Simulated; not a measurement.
**Band table of TiGa**

```
CELL_PARAMETERS angstrom
2.21916 0.00000 0.00000
0.00000 2.21916 0.00000
0.00000 0.00000 3.13741
ATOMIC_POSITIONS crystal
Ti 0.50000 0.50000 0.50000
Ga 0.00000 0.00000 0.00000
```

The base volume is that of a database entry, so it needn't be at zero pressure; the structure needn't be the stable phase, at rest or compressed.

All numbers are LDA results (scalar-relativistic) from the program, with a Γ-centred 13×13×9 k mesh, Fermi–Dirac smearing of 0.05 eV, no spin polarisation. Methods: LAPW: all electrons, basis error target 1 meV/atom.

This run: volume at 0.5 of the series' base cell.

Path points, in fractions of the reciprocal vectors: Γ (0.000, 0.000, 0.000), X (0.000, 0.500, 0.000), M (0.500, 0.500, 0.000), Z (0.000, 0.000, 0.500), R (0.000, 0.500, 0.500), A (0.500, 0.500, 0.500). Levels in eV from the Fermi level; bands 13 to 23, counted from the lowest band of the run. The gap is zero, the pressure 330.7 GPa.

```
# k(1/Å) point b13 b14 b15 b16 b17 b18 b19 b20 b21 b22 b23
0.000 Γ -18.09 -17.95 -16.49 -16.49 -16.10 -14.31 -3.05 -2.81 1.59 4.34 4.34
0.236 - -18.04 -17.84 -16.52 -16.48 -16.14 -14.10 -2.91 -2.51 0.65 4.36 5.23
0.472 - -17.94 -17.49 -16.60 -16.45 -16.24 -13.48 -2.67 -1.65 -0.97 4.43 5.32
0.708 - -17.83 -17.01 -16.70 -16.41 -16.38 -12.49 -2.54 -2.35 -1.07 4.17 4.52
0.944 - -17.73 -16.80 -16.56 -16.51 -16.38 -11.13 -3.82 -2.19 -1.76 3.18 4.61
1.180 - -17.65 -16.86 -16.61 -16.35 -16.26 -9.48 -4.65 -3.97 -1.65 2.53 4.68
1.416 X -17.63 -16.88 -16.64 -16.34 -16.15 -8.34 -5.29 -4.94 -1.54 2.30 4.71
1.652 - -17.51 -16.91 -16.76 -16.43 -16.16 -8.02 -5.37 -4.70 -1.08 1.81 4.16
1.888 - -17.22 -17.05 -17.01 -16.65 -16.18 -7.11 -5.63 -4.00 0.18 0.83 2.95
2.124 - -17.41 -17.15 -16.94 -16.88 -16.14 -6.03 -5.78 -2.98 -0.01 1.66 1.75
2.359 - -17.72 -17.30 -17.21 -16.74 -15.92 -6.45 -4.13 -1.79 -0.51 0.61 2.57
2.595 - -17.93 -17.42 -17.40 -16.76 -15.65 -6.75 -2.29 -0.74 -0.72 -0.05 1.67
2.831 M -18.01 -17.46 -17.46 -16.78 -15.54 -6.86 -0.77 -0.77 -0.28 -0.28 0.30
3.165 - -17.86 -17.39 -17.31 -16.74 -15.76 -6.79 -3.03 -0.89 -0.33 -0.07 2.10
3.499 - -17.48 -17.21 -16.97 -16.72 -16.30 -8.17 -3.41 -1.84 0.54 0.55 2.88
3.832 - -17.09 -16.96 -16.96 -16.78 -16.64 -10.62 -2.14 -1.94 0.39 1.53 2.74
4.166 - -17.55 -17.36 -16.72 -16.48 -16.46 -12.61 -1.78 -1.43 -1.04 2.74 3.85
4.500 - -17.95 -17.77 -16.55 -16.47 -16.19 -13.88 -2.65 -2.32 0.16 3.86 5.88
4.833 Γ -18.09 -17.95 -16.49 -16.49 -16.10 -14.31 -3.05 -2.81 1.59 4.34 4.34
5.000 - -18.09 -17.91 -16.48 -16.48 -16.10 -14.15 -3.19 -2.82 1.45 4.19 4.19
5.167 - -18.08 -17.82 -16.45 -16.45 -16.10 -13.67 -3.61 -2.85 1.11 3.81 3.81
5.334 - -18.06 -17.71 -16.41 -16.41 -16.10 -12.93 -4.32 -2.89 0.74 3.36 3.36
5.501 - -18.04 -17.60 -16.37 -16.37 -16.10 -12.03 -5.23 -2.93 0.46 2.95 2.95
5.668 - -18.03 -17.52 -16.34 -16.34 -16.09 -11.17 -6.12 -2.96 0.30 2.67 2.67
5.835 Z -18.03 -17.50 -16.33 -16.33 -16.09 -10.76 -6.53 -2.97 0.25 2.57 2.57
6.071 - -17.98 -17.43 -16.41 -16.33 -16.14 -10.75 -6.16 -2.67 0.41 2.03 2.70
6.307 - -17.87 -17.21 -16.61 -16.35 -16.27 -10.68 -5.21 -1.85 0.67 0.91 3.04
6.543 - -17.79 -16.88 -16.88 -16.43 -16.37 -10.46 -3.99 -1.02 -0.79 1.75 3.52
6.779 - -17.74 -17.12 -16.60 -16.58 -16.39 -10.00 -2.72 -2.70 0.08 2.78 3.74
7.014 - -17.72 -17.29 -16.72 -16.41 -16.40 -9.36 -4.11 -1.63 0.54 3.15 3.51
7.250 R -17.71 -17.35 -16.76 -16.42 -16.35 -8.98 -4.74 -1.14 0.63 2.94 3.72
7.486 - -17.58 -17.31 -16.81 -16.45 -16.33 -8.88 -4.76 -0.67 -0.63 3.78 4.20
7.722 - -17.22 -17.20 -16.95 -16.55 -16.29 -8.56 -4.89 -2.62 0.77 3.96 4.17
7.958 - -17.14 -17.08 -16.75 -16.67 -16.20 -8.01 -5.21 -4.43 2.65 4.34 4.43
8.194 - -17.31 -16.98 -16.78 -16.39 -15.98 -7.29 -5.87 -5.66 3.77 5.11 6.00
8.430 - -17.43 -16.90 -16.85 -16.27 -15.67 -6.80 -6.56 -6.06 4.09 4.57 6.37
8.666 A -17.47 -16.88 -16.88 -16.24 -15.54 -7.13 -6.22 -6.22 3.84 4.17 7.36
9.000 - -17.39 -16.91 -16.85 -16.29 -15.79 -7.06 -6.50 -5.68 4.00 5.22 5.77
9.333 - -17.16 -16.93 -16.75 -16.43 -16.38 -8.60 -4.91 -4.24 3.42 4.03 4.54
9.667 - -17.03 -16.89 -16.87 -16.62 -16.62 -9.85 -3.49 -2.25 1.68 2.43 2.97
10.001 - -17.57 -17.07 -16.68 -16.48 -16.43 -10.51 -4.18 -0.73 -0.07 1.38 2.54
10.334 - -17.91 -17.37 -16.44 -16.37 -16.19 -10.73 -5.81 -2.38 0.56 1.79 2.52
10.668 Z -18.03 -17.50 -16.33 -16.33 -16.09 -10.76 -6.53 -2.97 0.25 2.57 2.57
```

Run time: the run behind this (2 atoms in its input) needed 39 s (wall time) on one thread of Arm Neoverse V1, with a peak memory of 0.56 GiB. The command was `dft run input.yaml --threads 1 --pin off --max-ram 2048MiB --backend cpu --events-out ev --progress --plain --runs-dir out`. The host was shared, and the program was a development build.
